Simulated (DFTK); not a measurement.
Runs of DFTK 0.8.2 on TiSi. It takes space group Amm2 (No. 38, orthorhombic). Conventional cell: a = 3.799 Å, b = 3.613 Å, c = 4.279 Å, α = 90.00°, β = 90.00°, γ = 90.00°. Ti (site symmetry mm2) is surrounded by 8 Si at 2.62 to 2.90 Å and 4 Ti at 2.80 Å. Si (site symmetry mm2) is surrounded by 8 Ti at 2.62 to 2.90 Å and 4 Si at 2.80 Å. The cell comes from a database or a generator and needn't be the stable form of this composition.

| level | gap on the mesh (eV) | largest force (eV/Å) |
| --- | --- | --- |
| HSE12 | 4.03 | (a) |
| HSE06 | 2.65 | 0.08 |
| B3LYP | 2.06 | 0.08 |
| PBE | - | (b) |
| PBE0 | 2.39 | 0.08 |

Alike in all rows: task single point; potentials or basis SG15 1.2 (PBE); no spin polarisation; cell as given; k mesh 1 × 2 × 2; cutoff (eV) 1225; smearing fermi-dirac 0.05 eV; the mesh is coarse, so values aren't converged.

**Question.** Estimate the missing entries.

**Answer.** (a) 0.09; (b) 0.02.

Caveats: all runs use coarse meshes; the potentials were made for another functional, which shifts forces and pressure (some runs); an odd mesh through Γ misses points on the zone boundary, where band edges often lie (some runs); this program's HSE differs a little from the usual definition (some runs); the program's treatment of exact exchange at zero wave vector lowers gaps by one to five hundredths of an eV on this mesh and cutoff (some runs).

Wall-clock times with 2 atoms in the input: PBE single point, 20 s; HSE06 single point, 2 min; B3LYP single point, 2 min; PBE0 single point, 2 min; HSE12 single point, 2.2 min. They ran on one thread of AMD EPYC 9R45 (Zen 5). Launch command: `julia --threads=1 run.jl`. This isn't a like-for-like benchmark. The hosts were shared with other jobs, which can slow a run.
